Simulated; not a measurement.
**MnPt: the effect of functional**

Crystal: MnPt.

```
Pt Mn
1.0
     2.84874    0.00000    0.00000
     0.00000    2.84874    0.00000
     0.00000    0.00000    3.68424
Pt Mn
1 1
Direct
  0.50000 0.50000 0.50000
  0.00000 0.00000 0.00000
```

The cell isn't the ideal one: volume scaled by 1.02.

Alike in all runs:

* Program: an electronic-structure code
* Task: single point
* Potentials or basis: built-in PAW
* k mesh: 9 × 9 × 7
* Occupations: fermi-dirac, width 0.05 eV
* Spin: collinear spin, ferromagnetic start
* Starting moments: [0.0, 4.0] μB

```csv
functional,cutoff,pressure (GPa),moment (μB)
LDA,420 eV (not typed: the program's choice for these potentials),-13.9,4.08
PBEsol,420 eV (not typed: the program's choice for these potentials),?,?
r2SCAN,500 eV (not typed: the program's choice for these potentials),0.5,4.42
```

Q: What does the run with functional PBEsol give?

A: Pressure -7.0 GPa; moment 4.21 μB.

Caveats: the PAW data sets come from PBE, with cores solved anew for the run's functional, which leaves a small shift of forces and pressure; the magnetic or orbital state may not be the lowest (some runs).

Wall time of the runs with 2 atoms in the input: LDA single point, 5.5 s; PBEsol single point, 6.4 s; r2SCAN single point, 14 s. They ran on 2 threads of AMD EPYC (Zen 3). This isn't a like-for-like benchmark. The hosts were shared, and the program was a development build.
